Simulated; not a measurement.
# CaIn: short molecular dynamics

Aim: for CaIn, run short molecular dynamics at set temperatures.

Program: an electronic-structure code. Level of theory: DFT PBE, scalar-relativistic, plane waves, PAW. These are calculated values, not measurements.

## (1) The starting structure

Symmetry: Pm-3m, No. 221, cubic system. The conventional cell has a = 3.843 Å, b = 3.843 Å, c = 3.843 Å, α = 90.00°, β = 90.00°, γ = 90.00°. Around Ca (site symmetry m-3m) lie 8 In at 3.33 Å. In (site symmetry m-3m) has 8 Ca at 3.33 Å as nearest neighbours.

Coordinates:

```cif
data_structure
_symmetry_space_group_name_H-M 'P 1'
_symmetry_Int_Tables_number 1
_cell_length_a 3.8434
_cell_length_b 3.8434
_cell_length_c 3.8434
_cell_angle_alpha 90.000
_cell_angle_beta 90.000
_cell_angle_gamma 90.000
_cell_volume 56.77
loop_
_atom_site_label
_atom_site_type_symbol
_atom_site_fract_x
_atom_site_fract_y
_atom_site_fract_z
_atom_site_occupancy
Ca1 Ca 0.00000 0.00000 0.00000 1
In1 In 0.50000 0.50000 0.50000 1
```

The structure comes from the Materials Project (structure only).

## (2) A first look at the start

The input, input.yaml:

```yaml
crystal:
  lattice:
    - [3.84336532, 0.0, 0.0]
    - [0.0, 3.84336532, 0.0]
    - [0.0, 0.0, 3.84336532]
  atoms:
    - { symbol: Ca, position: [0.0, 0.0, 0.0] }
    - { symbol: In, position: [0.5, 0.5, 0.5] }
basis:
  ecutwfc: 420
kpoints:
  mp_grid: { grid: [6, 6, 6] }
hamiltonian:
  xc: pbe
scf:
  occupations: { method: gaussian, width: 0.1 }
output:
  forces: true
  stress: true
  eigenvalues: true
```

The run is started by

```
dft run input.yaml --threads 4 --pin off --max-ram 5120MiB --backend cpu --events-out ev --progress --plain --runs-dir out
```

Output (excerpt; [...] marks lines left out):

```text
Warning: RAYON_NUM_THREADS=4 ignored (pool sized by the plan → 4); use --threads N
[...]
Pseudopotentials: kind: paw
Pseudopotential: Ca, paw, valence charge 10, recommended cutoff 420 eV (normal), Ca.paw
Pseudopotential: In, paw, valence charge 13, recommended cutoff 420 eV (normal), In.paw
Functional definition: PBE
[...]
Crystal: 2 atoms, lattice volume = 56.772 Å³
Basis set: ecut = 420 eV, 1141 PW (Γ), exchange–correlation on 54×54×54 points (8 copies of the dense FFT grid, shifted against one another)
Bands: 16, of which v1, the nominal top of the filled ones, is band 12 counted from 1 (11 counted from 0)
Symmetry: 48 space group operations
Space group: Pm-3m (ITA 221), of the structure as read, at distance tolerance 3.8e-5 Å
k-points: 20 of 216
[...]
SCF iter   1: F=—  HF=-7415.660218 eV  |F-HF|=—  |Δ(HF+E_count)|=         —  Δρ=9.02e-4  dr2=5.50e-4  ethr=1.77e-3  ⟨swp⟩=6.3  Hψ=1876  notcnv=0
[...]
SCF iter   6: F=-7415.660760 eV  HF=-7415.660760 eV  |F-HF|=2.17e-9  |Δ(HF+E_count)|=   1.08e-7  Δρ=2.03e-6  dr2=1.83e-9  ethr=4.17e-10  ⟨swp⟩=3.5  Hψ=1248  notcnv=0
[...]
SCF converged after 6 iterations
Free energy (F): -7415.660760 eV
[...]
E sigma→0 (E₀):  -7415.655165 eV
Entropy (-TS):   -0.011190 eV (-5.595 meV/atom)
Fermi energy:    8.809968 eV
[...]
--- Forces (eV/Å), atoms counted from 1 ---
  atom   1  Ca     0.00000000     0.00000000     0.00000000
  atom   2  In     0.00000000    -0.00000000     0.00000000
[...]
--- Stress (GPa, compression-positive) ---
        0.586035       0.000000       0.000000
        0.000000       0.586035      -0.000000
        0.000000      -0.000000       0.586035
  P = ⅓ Tr σ = 0.5860 GPa (5.860 kbar)
--- Band table (eV; the first three rows and the last of 20) ---
  k-point 0: bands = ["-32.7269", "-13.7139", "-13.7139", "-13.7139", "-5.7705", "-5.7705", "-5.6966", "-5.6966", "-5.6966", "1.1767", "9.7773", "9.7773", "11.5536", "11.5536", "11.5536", "12.7083"]
[...]
```

It took 0.49 s on 4 threads of an Arm CPU, shared host; peak memory 0.31 GiB.

The cell is taken as given, not relaxed at this level.

## (3) The perfect supercell on the trajectory's mesh

The input, input.yaml:

```yaml
crystal:
  lattice:
    - [7.68673064, 0.0, 0.0]
    - [0.0, -7.68673064, 0.0]
    - [0.0, 0.0, -7.68673064]
  atoms:
    - { symbol: Ca, position: [0.0, 0.5, 0.5] }
    - { symbol: Ca, position: [0.0, 0.5, 0.0] }
    - { symbol: Ca, position: [0.0, 0.0, 0.5] }
    - { symbol: Ca, position: [0.0, 0.0, 0.0] }
    - { symbol: Ca, position: [0.5, 0.5, 0.5] }
    - { symbol: Ca, position: [0.5, 0.5, 0.0] }
    - { symbol: Ca, position: [0.5, 0.0, 0.5] }
    - { symbol: Ca, position: [0.5, 0.0, 0.0] }
    - { symbol: In, position: [0.25, 0.25, 0.25] }
    - { symbol: In, position: [0.25, 0.25, 0.75] }
    - { symbol: In, position: [0.25, 0.75, 0.25] }
    - { symbol: In, position: [0.25, 0.75, 0.75] }
    - { symbol: In, position: [0.75, 0.25, 0.25] }
    - { symbol: In, position: [0.75, 0.25, 0.75] }
    - { symbol: In, position: [0.75, 0.75, 0.25] }
    - { symbol: In, position: [0.75, 0.75, 0.75] }
  symmetry: { detect: false }
basis:
  ecutwfc: 420
kpoints:
  mp_grid: { grid: [2, 2, 2], shift: [0.5, 0.5, 0.5] }
hamiltonian:
  xc: pbe
scf:
  occupations: { method: gaussian, width: 0.1 }
output:
  forces: true
  stress: true
  eigenvalues: true
```

The run is started by

```
dft run input.yaml --threads 4 --pin off --max-ram 5120MiB --backend cpu --events-out ev --progress --plain --runs-dir out
```

Output (excerpt; [...] marks lines left out):

```text
Warning: RAYON_NUM_THREADS=4 ignored (pool sized by the plan → 4); use --threads N
[...]
Pseudopotentials: kind: paw
Pseudopotential: Ca, paw, valence charge 10, recommended cutoff 420 eV (normal), Ca.paw
Pseudopotential: In, paw, valence charge 13, recommended cutoff 420 eV (normal), In.paw
Functional definition: PBE
[...]
Crystal: 16 atoms, lattice volume = 454.177 Å³
Basis set: ecut = 420 eV, 8829 PW (Γ), exchange–correlation on 108×108×108 points (8 copies of the dense FFT grid, shifted against one another)
Bands: 111, of which v1, the nominal top of the filled ones, is band 92 counted from 1 (91 counted from 0)
Symmetry: 1 space group operations
k-points: 4 of 8 (time reversal used)
[...]
SCF iter   1: F=—  HF=-59326.380331 eV  |F-HF|=—  |Δ(HF+E_count)|=         —  Δρ=2.88e-3  dr2=9.48e-2  ethr=1.77e-3  ⟨swp⟩=9.8  Hψ=1971  notcnv=0
[...]
SCF iter   6: F=-59326.341881 eV  HF=-59326.341881 eV  |F-HF|=3.53e-8  |Δ(HF+E_count)|=   4.65e-7  Δρ=2.42e-6  dr2=4.84e-8  ethr=5.43e-11  ⟨swp⟩=11.0  Hψ=1936  notcnv=0
[...]
SCF converged after 6 iterations
Free energy (F): -59326.341881 eV
[...]
E sigma→0 (E₀):  -59326.339835 eV
Entropy (-TS):   -0.004093 eV (-0.256 meV/atom)
Fermi energy:    8.950472 eV
[...]
--- Forces (eV/Å), atoms counted from 1 ---
  atom   1  Ca    -0.00000078     0.00000052    -0.00000007
  atom   2  Ca     0.00000146    -0.00000069    -0.00000003
  atom   3  Ca    -0.00000003    -0.00000048    -0.00000242
  atom   4  Ca     0.00000147     0.00000064     0.00000254
  atom   5  Ca     0.00000090    -0.00000041     0.00000139
  atom   6  Ca    -0.00000125    -0.00000036    -0.00000152
  atom   7  Ca    -0.00000007     0.00000038     0.00000113
  atom   8  Ca    -0.00000147     0.00000021    -0.00000123
[...]
--- Stress (GPa, compression-positive) ---
        1.583716      -0.000000      -0.000000
       -0.000000       1.583719      -0.000000
       -0.000000      -0.000000       1.583719
  P = ⅓ Tr σ = 1.5837 GPa (15.837 kbar)
--- Band table (eV) ---
[...]
```

Run time: 5.7 s. Hardware: 4 threads of an Arm CPU, shared host; peak memory 1.1 GiB.

## (4) The perfect supercell under the smearing of the next run

Changes to input.yaml since step 3:

```diff
@@ -22,3 +22,2 @@
     - { symbol: In, position: [0.75, 0.75, 0.75] }
-  symmetry: { detect: false }
 basis:
@@ -30,3 +29,3 @@
 scf:
-  occupations: { method: gaussian, width: 0.1 }
+  occupations: { method: fermi_dirac, width: 0.2241 }
 output:
```

The run is started by

```
dft run input.yaml --threads 4 --pin off --max-ram 5120MiB --backend cpu --events-out ev --progress --plain --runs-dir out
```

Output (excerpt; [...] marks lines left out):

```text
[...]
SCF converged after 6 iterations
Free energy (F): -59326.844997 eV
[...]
E sigma→0 (E₀):  -59326.325894 eV
Entropy (-TS):   -1.038207 eV (-64.888 meV/atom)
Fermi energy:    8.799531 eV
[...]
--- Forces (eV/Å), atoms counted from 1 ---
  atom   1  Ca     0.00000000     0.00000000     0.00000000
  atom   2  Ca     0.00000000     0.00000000     0.00000000
  atom   3  Ca     0.00000000     0.00000000     0.00000000
  atom   4  Ca     0.00000000     0.00000000     0.00000000
  atom   5  Ca     0.00000000     0.00000000     0.00000000
  atom   6  Ca     0.00000000     0.00000000     0.00000000
  atom   7  Ca     0.00000000     0.00000000    -0.00000000
  atom   8  Ca     0.00000000     0.00000000     0.00000000
[...]
--- Stress (GPa, compression-positive) ---
        0.961736      -0.000000      -0.000000
        0.000000       0.961736      -0.000000
       -0.000000      -0.000000       0.961736
  P = ⅓ Tr σ = 0.9617 GPa (9.617 kbar)
--- Band table (eV) ---
[...]
```

Wall time 1.3 s (4 threads of an Arm CPU, shared host); peak memory 0.61 GiB.

(Continued in part 2 of 2.)
